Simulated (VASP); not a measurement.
# NiO2 (R-3m) in VASP: single point with PBE

Aim: the single point of NiO2 with PBE.

Everything below comes from runs of VASP 6.6.1. Logs are shortened: lines on timing, memory, paths and dates and some standing lists are left out, and cuts for length are marked.

### Step 1. The structure

The structure is trigonal, space group R-3m (No. 166). The conventional cell has a = 2.804 Å, b = 2.804 Å, c = 20.923 Å, α = 90.00°, β = 90.00°, γ = 120.00°. Ni (site symmetry -3m) is surrounded by 6 O at 1.88 Å. Around O (site symmetry 3m) lie 3 Ni at 1.88 Å.

The cell comes from a database or a generator and needn't be the stable form of this composition.

### Step 2. Single point, PBE, collinear spin, ferromagnetic start

The input, INCAR:

```
SYSTEM = NiO2
PREC = Accurate
ENCUT = 520
EDIFF = 1E-6
ISMEAR = -1
SIGMA = 0.05
LREAL = .False.
LASPH = .True.
NELM = 120
ALGO = Normal
ISIF = 2
LWAVE = .False.
LCHARG = .False.
ISPIN = 2
MAGMOM = 2.5 0 0
LORBIT = 11
LMAXMIX = 4
GGA = PE
```

The input, KPOINTS:

```
Automatic mesh
0
Gamma
  11 11 11
  0 0 0
```

The input, POSCAR:

```
NiO2
1.0
    1.4021288975      0.8095194964      6.9742947559
   -1.4021288975      0.8095194964      6.9742947559
    0.0000000000     -1.6190389928      6.9742947559
Ni O
1 2
Direct
    0.0000000000      0.0000000000      0.0000000000
    0.3787890000      0.3787890000      0.3787890000
    0.6212110000      0.6212110000      0.6212110000
```

Potentials or basis: VASP PAW PBE potentials, release 64 (Ni, O).

The run is started by

```
> cat potpaw_PBE.64/Ni/POTCAR potpaw_PBE.64/O/POTCAR > POTCAR
> mpirun -np 1 vasp_std > vasp.out
```

OUTCAR:

```text
SYSTEM = NiO2
   PREC = Accurate
   ENCUT = 520
   EDIFF = 1E-6
   ISMEAR = -1
   LREAL = .False.
   LASPH = .True.
   NELM = 120
   ISIF = 2
   ISPIN = 2
   LORBIT = 11
   GGA = PE

 ion  position               nearest neighbor table
   1  0.000  0.000  0.000-   3 1.88   2 1.88   3 1.88   3 1.88   2 1.88   2 1.88
   2  0.379  0.379  0.379-   1 1.88   1 1.88   1 1.88
   3  0.621  0.621  0.621-   1 1.88   1 1.88   1 1.88

  LATTYP: Found a trigonal (rhomboedric) cell.
 ALAT       =     7.1597538088
 COS(alpha) =     0.9232974685

  Lattice vectors:

 A1 = (   1.4021288975,   0.8095194964,   6.9742947559)
 A2 = (  -1.4021288975,   0.8095194964,   6.9742947559)
 A3 = (   0.0000000000,  -1.6190389928,   6.9742947559)

Analysis of symmetry for initial positions (statically):
=====================================================================
 Subroutine PRICEL returns:
 Original cell was already a primitive cell.

 Routine SETGRP: Setting up the symmetry group for a
 trigonal (rhombohedral) supercell.

 Subroutine GETGRP returns: Found 12 space group operations
 (whereof 12 operations were pure point group operations)
 out of a pool of 12 trial point group operations.

The static configuration has the point symmetry D_3d.

Analysis of symmetry for dynamics (positions and initial velocities):
=====================================================================
 Subroutine PRICEL returns:
 Original cell was already a primitive cell.

 Routine SETGRP: Setting up the symmetry group for a
 trigonal (rhombohedral) supercell.

 Subroutine GETGRP returns: Found 12 space group operations
 (whereof 12 operations were pure point group operations)
 out of a pool of 12 trial point group operations.

The dynamic configuration has the point symmetry D_3d.

Analysis of structural, dynamic, and magnetic symmetry:
=====================================================================
 Subroutine PRICEL returns:
 Original cell was already a primitive cell.

 Routine SETGRP: Setting up the symmetry group for a
 trigonal (rhombohedral) supercell.

 Subroutine GETGRP returns: Found 12 space group operations
 (whereof 12 operations were pure point group operations)
 out of a pool of 12 trial point group operations.

The overall configuration has the point symmetry D_3d.

 Subroutine INISYM returns: Found 12 space group operations
 (whereof 12 operations are pure point group operations),
 and found     1 'primitive' translations

----------------------------------------------------------------------------------------

                                     Primitive cell

  volume of cell :      47.4971

  direct lattice vectors                    reciprocal lattice vectors
[... 125 lines left out ...]
   NGX = 27   NGY = 27   NGZ = 27

 number of electron      22.0000007 magnetization       0.0010979

 number of electron      22.0000007 magnetization      -0.0004228

 Free energy of the ion-electron system (eV)
  ---------------------------------------------------
  ext. energy  EPLUGINS =         0.00000000
  ---------------------------------------------------
  free energy    TOTEN  =       -17.46756593 eV

  energy without entropy =      -17.46756540  energy(sigma->0) =      -17.46756567

 E-fermi :  -0.4907     XC(G=0):  -7.9487

 val. band max:       -1.1565347917   @ k =  -0.4545   0.4545   0.3636
 cond. band min:       0.1405256210   @ k =   0.3636   0.3636   0.0909
 fundamental gap:      1.2970604127
 Fermi energy:        -0.4907082676

 spin component 1

 k-point     1 :       0.0000    0.0000    0.0000
  band No.  band energies     occupation
      1     -20.3963      1.00000
      2     -18.1511      1.00000
      3      -6.3251      1.00000
      4      -6.3251      1.00000
      5      -6.2977      1.00000
      6      -3.0868      1.00000
[... 435 lines left out ...]
      5      -5.4632      1.00000
      6      -4.7473      1.00000
[... 8 lines left out ...]
     15      11.5229      0.00000
     16      11.9574      0.00000

 [... further k-points ...]

 spin component 2

 k-point     1 :       0.0000    0.0000    0.0000
  band No.  band energies     occupation
      1     -20.3965      1.00000
      2     -18.1514      1.00000
      3      -6.3253      1.00000
      4      -6.3253      1.00000
      5      -6.2979      1.00000
      6      -3.0870      1.00000
[... 435 lines left out ...]
      5      -5.4634      1.00000
      6      -4.7476      1.00000
[... 8 lines left out ...]
     15      11.5226      0.00000
     16      11.9574      0.00000

 [... further k-points ...]

------------------------ aborting loop because EDIFF is reached ----------------------------------------

  FORCE on cell =-STRESS in cart. coord.  units (eV):
  Direction    XX          YY          ZZ          XY          YZ          ZX
  --------------------------------------------------------------------------------------
  -------------------------------------------------------------------------------------
  Total        0.5681281      0.5681281      0.0065961      0.0000000     -0.0000000      0.0000000
  in kB       19.1641711     19.1641711      0.2225001      0.0000000     -0.0000000      0.0000000
  external PRESSURE =      12.8502808 kB  Pullay stress =       0.0000000 kB

 VOLUME and BASIS-vectors are now :
 -----------------------------------------------------------------------------
  energy-cutoff  :      520.00
  volume of cell :       47.50
      direct lattice vectors                 reciprocal lattice vectors
     1.402128897  0.809519496  6.974294756     0.356600596  0.205883450  0.047794558
    -1.402128897  0.809519496  6.974294756    -0.356600596  0.205883450  0.047794558
     0.000000000 -1.619038993  6.974294756     0.000000000 -0.411766900  0.047794558

 POSITION                                       TOTAL-FORCE (eV/Angst)
 -----------------------------------------------------------------------------------
      0.00000      0.00000      0.00000         0.000000      0.000000     -0.000000
      0.00000      0.00000      7.92536         0.000000      0.000000      0.041585
      0.00000      0.00000     12.99753         0.000000     -0.000000     -0.041585
 -----------------------------------------------------------------------------------
    total drift:                                0.000000      0.000000      0.000000

  FREE ENERGIE OF THE ION-ELECTRON SYSTEM (eV)
  ---------------------------------------------------
  free  energy   TOTEN  =       -17.4675659308 eV

  energy  without entropy=      -17.4675654011  energy(sigma->0) =      -17.46756567

 total charge

# of ion       s       p       d       tot
------------------------------------------
    1        0.502   0.794   8.199   9.495
    2        1.593   3.321   0.000   4.913
    3        1.593   3.321   0.000   4.913
--------------------------------------------------
tot          3.688   7.435   8.199  19.322

 magnetization (x)

# of ion       s       p       d       tot
------------------------------------------
    1        0.000   0.000   0.000   0.000
    2       -0.000  -0.000   0.000  -0.000
    3       -0.000  -0.000   0.000  -0.000
--------------------------------------------------
tot          0.000  -0.000   0.000  -0.000
```

It took 10 min on 1 thread of Intel Xeon 6975P-C (Granite Rapids), shared host; peak memory 0.6 GiB.

What came out:

```yaml
Free_energy: -17.4676 eV
Pressure: 1.3 GPa
Largest_force: 0.042 eV/Å
Band_gap_on_the_k_mesh: 1.30 eV, indirect (least direct gap 1.56 eV)
Net_moment: 0.00 μB per cell
Valence_electrons_inside_the_program's_atomic_spheres: Ni 9.49; O 4.91
```

Forces in eV/Å, atoms in the order of the input:
```
Ni   0.000  0.000  0.000
O    0.000  0.000  0.042
O    0.000  0.000 -0.042
```

Caveat: the starting moments collapsed, and a magnetic state may lie lower; an odd mesh through Γ misses points on the zone boundary, where band edges often lie.
